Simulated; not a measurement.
# Ag (P6_3/mmc): equation of state

Aim: energy against volume of Ag in PBEsol, for its equilibrium volume and stiffness.

Everything below comes from runs of the program. Logs are shortened: lines on timing, memory, paths and dates and some standing lists are left out, and cuts for length are marked.

### Step 1. The structure

It takes space group P6_3/mmc (No. 194, hexagonal). The conventional cell has a = 2.886 Å, b = 2.886 Å, c = 10.000 Å, α = 90.00°, β = 90.00°, γ = 120.00°. Ag (site symmetry -3m) is surrounded by 12 Ag at 2.89 to 3.00 Å. Around Ag (site symmetry -6m2) lie 12 Ag at 2.89 to 3.00 Å.

This isn't the form of Ag at room conditions, which is fcc.

### Step 2. Equation of state, PBEsol

Potentials or basis: all-electron LAPW, scalar-relativistic.

This step only gathers the single runs of the series.

What came out:

```
Equilibrium volume                        : 16.73 Å³/atom (rough: see the caveat)
Bulk modulus at fixed shape and positions : 119 GPa (rough)
```

Energy against volume, from the lowest point:
| volume (Å³/atom) | energy (meV/atom) |
| --- | --- |
| 16.953 | 0.00 |
| 17.314 | 5.94 |
| 17.675 | 16.36 |
| 18.035 | 30.72 |
| 18.396 | 48.42 |
| 18.757 | 68.96 |
| 19.117 | 91.94 |

Caveat: the minimum lies near or beyond the end of the volumes run; the cell was scaled at fixed shape and fractional positions, which overstates the stiffness of a crystal with free parameters, most of all of layers and chains.

Run time: the PBEsol equation of state behind this (4 atoms in its input) took 90 s of wall time on 2 threads of Intel Xeon Platinum 8259CL (Skylake/Cascade Lake). The host was shared, and the program was a development build.
